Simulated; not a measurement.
A crystal relaxed with r2SCAN in a PAW code has space group Pnma (No. 62) and a = 5.501 Å, b = 7.782 Å, c = 5.522 Å.

```json
{"atom": "La", "site": "4c", "x": "0.4797", "y": "0.7500", "z": "0.4947"}
{"atom": "Ga", "site": "4b", "x": "0.5000", "y": "0.5000", "z": "0.0000"}
{"atom": "Xx", "site": "8d", "x": "0.2738", "y": "0.4629", "z": "0.7267"}
{"atom": "Xx", "site": "4c", "x": "0.4914", "y": "0.2500", "z": "0.0693"}
```

With r2SCAN the valence top lies at U and the conduction bottom at Γ, 4.39 eV higher; the smallest vertical gap, at Γ, is 4.51 eV. HSE06 gives an indirect gap of 5.42 eV, from U to Γ; the least direct gap is 5.51 eV at Γ. Meshes: r2SCAN 6×4×6, HSE06 4×2×4. r2SCAN's ε∞ is 4.6 along x and y, 4.7 along z.

Q: Which element is Xx?
A. Te
B. Se
C. O
D. S

A: C. Xx is O: a 20-atom cell of LaGaO3 (Pnma) from a materials database. Around La lie 12 O at 2.41–3.16 Å; around Ga lie 6 O at 1.98 Å; around O lie 2 Ga at 1.98 Å and 4 La at 2.47–3.16 Å; around O lie 2 Ga at 1.98 Å and 4 La at 2.41–3.12 Å.

(Simulation; spin polarisation is off.)

Spin-orbit coupling is left out.

The meshes of the hybrids are coarse, so their gaps aren't converged to the digits shown.

For a response run the program warns that the ground state's bands aren't all converged, so ε∞ carries an extra error.

Run times: 7 timed runs behind this (inputs of 20 atoms) took 17 s to 3.4 min of wall time each (median 39 s), on one NVIDIA H100 GPU, with 2 threads of AMD EPYC 7R13 (Zen 3). For example: r2SCAN single point, 21 s; r2SCAN relaxation, 39 s; HSE06 single point, 3.1 min. Each time covers all that its run computed. The hosts were shared with other jobs. The program was a development build.
